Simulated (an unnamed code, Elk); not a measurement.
TiO2: Fourier components of the all-electron density

```
Ti O
1.0
    -1.89250    1.89250    4.75700
     1.89250   -1.89250    4.75700
     1.89250    1.89250   -4.75700
Ti O
2 4
Direct
  0.00000 0.00000 0.00000
  0.75000 0.25000 0.50000
  0.20660 0.20660 0.00000
  0.95660 0.45660 0.50000
  0.54340 0.04340 0.50000
  0.79340 0.79340 0.00000
```

Atoms are numbered in the order listed.

The cell comes from COD entry 9009086, which wasn't checked; take it as a given geometry.

The calculation used DFT, PBE, all-electron APW+lo, Dirac cores, scalar-relativistic bands in Elk 11.2.3 with local patches.

Numerical set-up: a Γ-centred 10×10×10 k mesh, Fermi–Dirac smearing of 0.0816 eV, R·Kmax = 7.5 on the mean sphere radius, lmax = 10, no spin polarisation; the unnamed code's LAPW agrees with Elk's plain run of this crystal within 0.15 eV in the gap (where the two part, Elk's levels and gaps are left out).

|F| is in electrons for the cell listed above (6 atoms), for atoms at rest (no thermal factor, no anomalous dispersion); h k l refer to that cell's reciprocal vectors, one member of each set of equal d and |F|.

```tsv
h k l	count	d (Å)	sin θ/λ (1/Å)	F modulus (e)
1 1 -1	2	4.7570	0.105	0.00
0 1 -1	8	3.5169	0.142	30.44
0 0 1	4	2.6764	0.187	0.00
1 2 -1	8	2.4309	0.206	10.17
2 2 -2	2	2.3785	0.210	41.67
1 1 -2	8	2.3326	0.214	11.62
1 -1 -1	4	1.8925	0.264	47.20
1 3 -2	8	1.7779	0.281	0.00
2 0 -2	8	1.7585	0.284	0.10
3 2 -2	8	1.7001	0.294	?
1 -2 0	16	1.6665	0.300	21.68
3 3 -3	2	1.5857	0.315	0.00
3 0 -2	16	1.4933	0.335	9.62
3 1 -1	8	1.4809	0.338	31.11
2 4 -3	8	1.3642	0.367	23.97
0 0 2	4	1.3382	0.374	35.85
3 -1 -1	8	1.2882	0.388	0.00
3 4 -4	8	1.2792	0.391	7.46
1 4 -2	16	1.2647	0.395	23.82
1 -2 -1	8	1.2507	0.400	17.91
4 2 -4	8	1.2154	0.411	0.13
2 -2 1	8	1.1969	0.418	?
4 4 -4	2	1.1893	0.420	14.76
0 3 -3	8	1.1723	0.427	9.05
4 0 -2	8	1.1663	0.429	?
0 2 1	16	1.1607	0.431	11.20
5 3 -4	8	1.0868	0.460	0.00
1 3 0	16	1.0692	0.468	0.08
4 3 -5	16	1.0598	0.472	6.91
4 1 -1	8	1.0515	0.476	20.34
```

Question: Fill in the row 3 2 -2.

Answer: |F| = 30.61 e.

Question: Fill in the row 4 0 -2.

Answer: |F| = 25.64 e.

Question: Fill in the row 2 -2 1.

Answer: |F| = 0.00 e.

Question: What is F(000)?

Answer: The number of electrons in the cell, 76.

Wall-clock times with 6 atoms in the input: unnamed code, 3.2 min on 2 threads of Arm Neoverse V2. Time covers all that its run computed. The hosts were shared, so the times are rough. The unnamed code was a development build.
